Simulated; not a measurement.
# Sr3Sn13Ir4: further runs on the relaxed cell

One table from this session's results is given with a row withheld; the runs are named, their logs left out.

Computed with an electronic-structure code (DFT PBE, scalar-relativistic, plane waves, PAW, unless a step's input says otherwise).

## The system as given

The structure is cubic, space group Pm-3n (No. 223). The conventional cell has a = 9.949 Å, b = 9.949 Å, c = 9.949 Å, α = 90.00°, β = 90.00°, γ = 90.00°. Around Sr (site symmetry -4m2) lie 12 Sn at 3.49 to 3.53 Å and 4 Ir at 3.52 Å. Sn (site symmetry m-3) has 12 Sn at 3.35 Å as nearest neighbours. Sn (site symmetry m) has 2 Ir at 2.71 Å and 1 Sn at 3.04 Å as nearest neighbours. Ir (site symmetry 32) is surrounded by 6 Sn at 2.71 Å.

Structure file:

```cif
data_structure
_symmetry_space_group_name_H-M 'Pm-3n'
_symmetry_Int_Tables_number 223
_cell_length_a 9.9487
_cell_length_b 9.9487
_cell_length_c 9.9487
_cell_angle_alpha 90.000
_cell_angle_beta 90.000
_cell_angle_gamma 90.000
_cell_volume 984.68
loop_
_atom_site_label
_atom_site_type_symbol
_atom_site_symmetry_multiplicity
_atom_site_Wyckoff_symbol
_atom_site_fract_x
_atom_site_fract_y
_atom_site_fract_z
_atom_site_occupancy
Sr1 Sr 6 c 0.00000 0.50000 0.25000 1
Sn1 Sn 2 a 0.00000 0.00000 0.00000 1
Sn2 Sn 24 k 0.15269 0.70030 0.00000 1
Ir1 Ir 8 e 0.25000 0.75000 0.25000 1
```

It goes back to an entry of the Materials Project.

This cell was relaxed beforehand with the same method: volume 24.62 Å³/atom, gap on the mesh none (metal).

The first run:

input.yaml

```yaml
crystal:
  lattice:
    - [9.9486731073, 0.0, 0.0]
    - [0.0, 9.9486731073, 0.0]
    - [0.0, 0.0, 9.9486731073]
  atoms:
    - { symbol: Sr, position: [0.0, 0.5, 0.25] }
    - { symbol: Sr, position: [0.5, 0.75, 0.0] }
    - { symbol: Sr, position: [0.25, 0.0, 0.5] }
    - { symbol: Sr, position: [0.0, 0.5, 0.75] }
    - { symbol: Sr, position: [0.5, 0.25, 0.0] }
    - { symbol: Sr, position: [0.75, 0.0, 0.5] }
    - { symbol: Sn, position: [0.0, 0.0, 0.0] }
    - { symbol: Sn, position: [0.5, 0.5, 0.5] }
    - { symbol: Sn, position: [0.1526920702, 0.7002978095, 0.0] }
    - { symbol: Sn, position: [0.2997021905, 0.0, 0.1526920702] }
    - { symbol: Sn, position: [0.0, 0.8473079298, 0.2997021905] }
    - { symbol: Sn, position: [0.8473079298, 0.2997021905, 0.0] }
    - { symbol: Sn, position: [0.7002978095, 0.0, 0.8473079298] }
    - { symbol: Sn, position: [0.0, 0.1526920702, 0.7002978095] }
    - { symbol: Sn, position: [0.1526920702, 0.2997021905, 0.0] }
    - { symbol: Sn, position: [0.2997021905, 0.0, 0.8473079298] }
    - { symbol: Sn, position: [0.8473079298, 0.7002978095, 0.0] }
    - { symbol: Sn, position: [0.7002978095, 0.0, 0.1526920702] }
    - { symbol: Sn, position: [0.0, 0.1526920702, 0.2997021905] }
    - { symbol: Sn, position: [0.0, 0.8473079298, 0.7002978095] }
    - { symbol: Sn, position: [0.6526920702, 0.5, 0.2002978095] }
    - { symbol: Sn, position: [0.7997021905, 0.6526920702, 0.5] }
    - { symbol: Sn, position: [0.5, 0.7997021905, 0.3473079298] }
    - { symbol: Sn, position: [0.3473079298, 0.5, 0.7997021905] }
    - { symbol: Sn, position: [0.2002978095, 0.3473079298, 0.5] }
    - { symbol: Sn, position: [0.5, 0.2002978095, 0.6526920702] }
    - { symbol: Sn, position: [0.6526920702, 0.5, 0.7997021905] }
    - { symbol: Sn, position: [0.7997021905, 0.3473079298, 0.5] }
    - { symbol: Sn, position: [0.3473079298, 0.5, 0.2002978095] }
    - { symbol: Sn, position: [0.2002978095, 0.6526920702, 0.5] }
    - { symbol: Sn, position: [0.5, 0.7997021905, 0.6526920702] }
    - { symbol: Sn, position: [0.5, 0.2002978095, 0.3473079298] }
    - { symbol: Ir, position: [0.25, 0.75, 0.25] }
    - { symbol: Ir, position: [0.75, 0.25, 0.75] }
    - { symbol: Ir, position: [0.25, 0.25, 0.75] }
    - { symbol: Ir, position: [0.75, 0.75, 0.25] }
    - { symbol: Ir, position: [0.75, 0.25, 0.25] }
    - { symbol: Ir, position: [0.25, 0.75, 0.75] }
    - { symbol: Ir, position: [0.75, 0.75, 0.75] }
    - { symbol: Ir, position: [0.25, 0.25, 0.25] }
basis:
  ecutwfc: 420
kpoints:
  mp_grid: { grid: [4, 4, 4] }
hamiltonian:
  xc: pbesol
scf:
  occupations: { method: gaussian, width: 0.1 }
output:
  forces: true
  stress: true
  eigenvalues: true
relax:
  adjacent_minimum: "off"
  f_tol: 0.005
  max_steps: 50
  cell: { stress_tol: 0.05 }
```

Command:

```bash
$ dft run input.yaml --threads 8 --pin off --max-ram 22528MiB --backend cpu --events-out ev --progress --plain --runs-dir out
```

Among the steps run: Relaxing with PBEsol; Relaxing with PBE+D3(BJ); Relaxing with LDA; The cell under r2SCAN.

One table of the session follows, with a row left open; its other results are not shown here.

It belongs to the step «One structure, several functionals». 

```
functional  a (Å)  b (Å)  c (Å)  volume (Å³/atom)
       PBE  9.949  9.949  9.949             24.62
    PBEsol  9.794  9.794  9.794             23.49
PBE+D3(BJ)      ?      ?      ?                 ?
       LDA  9.710  9.710  9.710             22.89
    r2SCAN  9.872  9.872  9.872             24.05
```

Estimate the missing values for PBE+D3(BJ).

As computed: a (Å): 9.820; b (Å): 9.820; c (Å): 9.820; volume (Å³/atom): 23.68. In the column «a (Å)» it lies between PBEsol (9.794) and r2SCAN (9.872).

Wall-clock times with 40 atoms in the input, where recorded: PBE cell relaxation, 3.6 min; PBE+D3(BJ) cell relaxation, 3.9 min; PBEsol cell relaxation, 4 min; LDA cell relaxation, 4.6 min; r2SCAN cell relaxation, 7 min. They ran on 8 threads of Arm Neoverse V2. This isn't a like-for-like benchmark. The hosts were shared, so the times are rough. The program was a development build.
